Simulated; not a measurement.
Bands of Ba$_{2}$N

```yaml
crystal:
  lattice:
    - [1.99540, 1.15204, 7.35967]
    - [-1.99540, 1.15204, 7.35967]
    - [0.00000, -2.30409, 7.35967]
  atoms:
    - { symbol: Ba, position: [0.26690, 0.26690, 0.26690] }
    - { symbol: Ba, position: [0.73310, 0.73310, 0.73310] }
    - { symbol: N, position: [0.00000, 0.00000, 0.00000] }
```

Atoms are numbered in the order listed.

The cell is COD entry 1535917, as deposited and not checked against the literature; nothing was relaxed.

Spin–orbit coupling is left out, though it moves levels of the heavy atoms by tenths of an eV or more.

These are results of an electronic-structure code, DFT, PBE, all-electron LAPW, scalar-relativistic, not measurements.

The runs use a Γ-centred 9×9×9 k mesh, Fermi–Dirac smearing of 0.02 eV, basis error target 1 meV/atom, no spin polarisation.

Points in fractions of the reciprocal vectors of this cell: Γ (0, 0, 0), T (0.5, 0.5, 0.5), H2 (0.817, 0.183, 0.5), H0 (0.5, -0.183, 0.183), L (0.5, 0, 0), S0 (0.342, -0.342, 0), S2 (0.658, 0, 0.342), F (0.5, 0, 0.5). The path joins them by straight lines in the order Γ–T–H2–H0–L–Γ–S0–S2–F; legs that retrace an earlier one aren't tabulated. Energies are in eV from the Fermi level.

Task: Metal or insulator at this level of theory?

Result: No gap opens: metallic or semimetallic.

Task: Tabulate bands 27 to 33, counted from the lowest band of the run, along the path.

Result: 
```json
{"k (1/Å)": "0.00", "point": "Γ", "band 27": "-11.18", "band 28": "-2.89", "band 29": "-2.12", "band 30": "-2.12", "band 31": "-1.54", "band 32": "1.75", "band 33": "1.96"}
{"k (1/Å)": "0.06", "point": "", "band 27": "-11.18", "band 28": "-2.89", "band 29": "-2.12", "band 30": "-2.12", "band 31": "-1.51", "band 32": "1.65", "band 33": "2.00"}
{"k (1/Å)": "0.12", "point": "", "band 27": "-11.17", "band 28": "-2.91", "band 29": "-2.12", "band 30": "-2.12", "band 31": "-1.43", "band 32": "1.46", "band 33": "2.06"}
{"k (1/Å)": "0.18", "point": "", "band 27": "-11.16", "band 28": "-2.93", "band 29": "-2.12", "band 30": "-2.12", "band 31": "-1.30", "band 32": "1.23", "band 33": "2.10"}
{"k (1/Å)": "0.24", "point": "", "band 27": "-11.14", "band 28": "-2.95", "band 29": "-2.12", "band 30": "-2.12", "band 31": "-1.14", "band 32": "0.98", "band 33": "2.12"}
{"k (1/Å)": "0.30", "point": "", "band 27": "-11.13", "band 28": "-2.97", "band 29": "-2.12", "band 30": "-2.12", "band 31": "-0.97", "band 32": "0.74", "band 33": "2.13"}
{"k (1/Å)": "0.37", "point": "", "band 27": "-11.12", "band 28": "-2.98", "band 29": "-2.12", "band 30": "-2.12", "band 31": "-0.82", "band 32": "0.54", "band 33": "2.14"}
{"k (1/Å)": "0.43", "point": "T", "band 27": "-11.12", "band 28": "-2.98", "band 29": "-2.12", "band 30": "-2.12", "band 31": "-0.76", "band 32": "0.47", "band 33": "2.14"}
{"k (1/Å)": "0.57", "point": "", "band 27": "-11.09", "band 28": "-2.87", "band 29": "-2.15", "band 30": "-2.08", "band 31": "-0.76", "band 32": "0.67", "band 33": "1.65"}
{"k (1/Å)": "0.71", "point": "", "band 27": "-11.03", "band 28": "-2.60", "band 29": "-2.16", "band 30": "-2.00", "band 31": "-0.74", "band 32": "1.12", "band 33": "1.14"}
{"k (1/Å)": "0.85", "point": "", "band 27": "-11.01", "band 28": "-2.34", "band 29": "-2.10", "band 30": "-1.89", "band 31": "-0.56", "band 32": "0.83", "band 33": "1.41"}
{"k (1/Å)": "1.00", "point": "", "band 27": "-11.02", "band 28": "-2.21", "band 29": "-1.97", "band 30": "-1.80", "band 31": "-0.19", "band 32": "0.78", "band 33": "1.19"}
{"k (1/Å)": "1.14", "point": "", "band 27": "-11.03", "band 28": "-2.13", "band 29": "-1.84", "band 30": "-1.72", "band 31": "0.27", "band 32": "0.93", "band 33": "0.94"}
{"k (1/Å)": "1.28", "point": "", "band 27": "-11.02", "band 28": "-2.04", "band 29": "-1.78", "band 30": "-1.63", "band 31": "0.77", "band 32": "0.83", "band 33": "1.06"}
{"k (1/Å)": "1.43", "point": "H2", "band 27": "-11.00", "band 28": "-1.93", "band 29": "-1.79", "band 30": "-1.56", "band 31": "0.84", "band 32": "0.95", "band 33": "1.28"}
{"k (1/Å)": "1.47", "point": "", "band 27": "-11.00", "band 28": "-1.92", "band 29": "-1.79", "band 30": "-1.55", "band 31": "0.83", "band 32": "0.96", "band 33": "1.30"}
{"k (1/Å)": "1.51", "point": "", "band 27": "-11.00", "band 28": "-1.91", "band 29": "-1.80", "band 30": "-1.55", "band 31": "0.81", "band 32": "0.99", "band 33": "1.29"}
{"k (1/Å)": "1.55", "point": "", "band 27": "-11.00", "band 28": "-1.90", "band 29": "-1.81", "band 30": "-1.55", "band 31": "0.80", "band 32": "1.01", "band 33": "1.28"}
{"k (1/Å)": "1.60", "point": "", "band 27": "-11.00", "band 28": "-1.90", "band 29": "-1.81", "band 30": "-1.55", "band 31": "0.80", "band 32": "1.01", "band 33": "1.28"}
{"k (1/Å)": "1.64", "point": "", "band 27": "-11.00", "band 28": "-1.91", "band 29": "-1.80", "band 30": "-1.55", "band 31": "0.81", "band 32": "0.99", "band 33": "1.29"}
{"k (1/Å)": "1.68", "point": "", "band 27": "-11.00", "band 28": "-1.92", "band 29": "-1.79", "band 30": "-1.55", "band 31": "0.83", "band 32": "0.96", "band 33": "1.30"}
{"k (1/Å)": "1.72", "point": "H0", "band 27": "-11.00", "band 28": "-1.93", "band 29": "-1.79", "band 30": "-1.56", "band 31": "0.84", "band 32": "0.95", "band 33": "1.28"}
{"k (1/Å)": "1.81", "point": "", "band 27": "-11.00", "band 28": "-1.87", "band 29": "-1.81", "band 30": "-1.55", "band 31": "0.84", "band 32": "0.87", "band 33": "1.50"}
{"k (1/Å)": "1.89", "point": "", "band 27": "-11.00", "band 28": "-1.85", "band 29": "-1.82", "band 30": "-1.58", "band 31": "0.76", "band 32": "0.86", "band 33": "1.47"}
{"k (1/Å)": "1.97", "point": "", "band 27": "-11.03", "band 28": "-1.91", "band 29": "-1.82", "band 30": "-1.60", "band 31": "0.72", "band 32": "0.73", "band 33": "1.32"}
{"k (1/Å)": "2.05", "point": "", "band 27": "-11.07", "band 28": "-2.05", "band 29": "-1.81", "band 30": "-1.59", "band 31": "0.51", "band 32": "0.71", "band 33": "1.30"}
{"k (1/Å)": "2.13", "point": "", "band 27": "-11.12", "band 28": "-2.20", "band 29": "-1.78", "band 30": "-1.58", "band 31": "0.30", "band 32": "0.71", "band 33": "1.32"}
{"k (1/Å)": "2.22", "point": "", "band 27": "-11.15", "band 28": "-2.30", "band 29": "-1.76", "band 30": "-1.57", "band 31": "0.16", "band 32": "0.71", "band 33": "1.33"}
{"k (1/Å)": "2.30", "point": "L", "band 27": "-11.17", "band 28": "-2.34", "band 29": "-1.75", "band 30": "-1.56", "band 31": "0.11", "band 32": "0.71", "band 33": "1.33"}
{"k (1/Å)": "2.43", "point": "", "band 27": "-11.15", "band 28": "-2.35", "band 29": "-1.76", "band 30": "-1.57", "band 31": "0.09", "band 32": "0.49", "band 33": "1.56"}
{"k (1/Å)": "2.56", "point": "", "band 27": "-11.09", "band 28": "-2.39", "band 29": "-1.79", "band 30": "-1.63", "band 31": "-0.13", "band 32": "0.46", "band 33": "1.72"}
{"k (1/Å)": "2.69", "point": "", "band 27": "-11.04", "band 28": "-2.46", "band 29": "-1.85", "band 30": "-1.81", "band 31": "-0.38", "band 32": "0.65", "band 33": "1.75"}
{"k (1/Å)": "2.83", "point": "", "band 27": "-11.03", "band 28": "-2.52", "band 29": "-2.11", "band 30": "-1.93", "band 31": "-0.59", "band 32": "0.93", "band 33": "1.84"}
{"k (1/Å)": "2.96", "point": "", "band 27": "-11.07", "band 28": "-2.59", "band 29": "-2.35", "band 30": "-2.02", "band 31": "-0.91", "band 32": "1.28", "band 33": "1.97"}
{"k (1/Å)": "3.09", "point": "", "band 27": "-11.14", "band 28": "-2.80", "band 29": "-2.26", "band 30": "-2.10", "band 31": "-1.31", "band 32": "1.70", "band 33": "1.83"}
{"k (1/Å)": "3.22", "point": "Γ", "band 27": "-11.18", "band 28": "-2.89", "band 29": "-2.12", "band 30": "-2.12", "band 31": "-1.54", "band 32": "1.75", "band 33": "1.96"}
{"k (1/Å)": "3.37", "point": "", "band 27": "-11.13", "band 28": "-2.76", "band 29": "-2.30", "band 30": "-2.08", "band 31": "-1.23", "band 32": "1.62", "band 33": "1.87"}
{"k (1/Å)": "3.53", "point": "", "band 27": "-11.05", "band 28": "-2.48", "band 29": "-2.42", "band 30": "-1.97", "band 31": "-0.73", "band 32": "1.17", "band 33": "2.10"}
{"k (1/Å)": "3.68", "point": "", "band 27": "-11.01", "band 28": "-2.34", "band 29": "-2.22", "band 30": "-1.83", "band 31": "-0.30", "band 32": "0.93", "band 33": "1.90"}
{"k (1/Å)": "3.83", "point": "", "band 27": "-11.01", "band 28": "-2.12", "band 29": "-2.04", "band 30": "-1.72", "band 31": "0.00", "band 32": "0.94", "band 33": "1.44"}
{"k (1/Å)": "3.99", "point": "", "band 27": "-11.01", "band 28": "-1.92", "band 29": "-1.92", "band 30": "-1.64", "band 31": "0.21", "band 32": "1.17", "band 33": "1.18"}
{"k (1/Å)": "4.14", "point": "", "band 27": "-11.00", "band 28": "-1.86", "band 29": "-1.83", "band 30": "-1.58", "band 31": "0.52", "band 32": "1.08", "band 33": "1.47"}
{"k (1/Å)": "4.29", "point": "S0", "band 27": "-11.00", "band 28": "-1.90", "band 29": "-1.81", "band 30": "-1.55", "band 31": "0.79", "band 32": "1.02", "band 33": "1.28"}
{"k (1/Å)": "4.34", "point": "", "band 27": "-11.00", "band 28": "-1.90", "band 29": "-1.80", "band 30": "-1.55", "band 31": "0.80", "band 32": "1.00", "band 33": "1.30"}
{"k (1/Å)": "4.38", "point": "", "band 27": "-11.00", "band 28": "-1.90", "band 29": "-1.80", "band 30": "-1.55", "band 31": "0.82", "band 32": "0.95", "band 33": "1.35"}
{"k (1/Å)": "4.42", "point": "", "band 27": "-11.00", "band 28": "-1.90", "band 29": "-1.80", "band 30": "-1.55", "band 31": "0.85", "band 32": "0.91", "band 33": "1.39"}
{"k (1/Å)": "4.46", "point": "", "band 27": "-11.00", "band 28": "-1.90", "band 29": "-1.80", "band 30": "-1.55", "band 31": "0.85", "band 32": "0.91", "band 33": "1.39"}
{"k (1/Å)": "4.50", "point": "", "band 27": "-11.00", "band 28": "-1.90", "band 29": "-1.80", "band 30": "-1.55", "band 31": "0.82", "band 32": "0.95", "band 33": "1.35"}
{"k (1/Å)": "4.54", "point": "", "band 27": "-11.00", "band 28": "-1.90", "band 29": "-1.80", "band 30": "-1.55", "band 31": "0.80", "band 32": "1.00", "band 33": "1.30"}
{"k (1/Å)": "4.58", "point": "S2", "band 27": "-11.00", "band 28": "-1.90", "band 29": "-1.81", "band 30": "-1.55", "band 31": "0.79", "band 32": "1.02", "band 33": "1.28"}
{"k (1/Å)": "4.65", "point": "", "band 27": "-11.01", "band 28": "-1.92", "band 29": "-1.86", "band 30": "-1.56", "band 31": "0.72", "band 32": "1.00", "band 33": "1.22"}
{"k (1/Å)": "4.73", "point": "", "band 27": "-11.03", "band 28": "-1.95", "band 29": "-1.92", "band 30": "-1.57", "band 31": "0.52", "band 32": "0.97", "band 33": "1.21"}
{"k (1/Å)": "4.80", "point": "", "band 27": "-11.06", "band 28": "-2.09", "band 29": "-1.90", "band 30": "-1.58", "band 31": "0.31", "band 32": "0.88", "band 33": "1.23"}
{"k (1/Å)": "4.87", "point": "", "band 27": "-11.11", "band 28": "-2.23", "band 29": "-1.87", "band 30": "-1.58", "band 31": "0.11", "band 32": "0.76", "band 33": "1.27"}
{"k (1/Å)": "4.94", "point": "", "band 27": "-11.15", "band 28": "-2.35", "band 29": "-1.83", "band 30": "-1.59", "band 31": "-0.04", "band 32": "0.63", "band 33": "1.31"}
{"k (1/Å)": "5.01", "point": "", "band 27": "-11.18", "band 28": "-2.44", "band 29": "-1.79", "band 30": "-1.60", "band 31": "-0.14", "band 32": "0.54", "band 33": "1.33"}
{"k (1/Å)": "5.08", "point": "F", "band 27": "-11.19", "band 28": "-2.47", "band 29": "-1.78", "band 30": "-1.60", "band 31": "-0.17", "band 32": "0.51", "band 33": "1.34"}
```

Cost: the run behind this (3 atoms in its input) needed 89 s of wall time on one thread of Arm Neoverse V1, with a peak memory of 0.57 GiB. Launch command: `dft run input.yaml --threads 1 --pin off --max-ram 4096MiB --backend cpu --events-out ev --progress --plain --runs-dir out`. The host was shared, so the time is rough. The program was a development build.
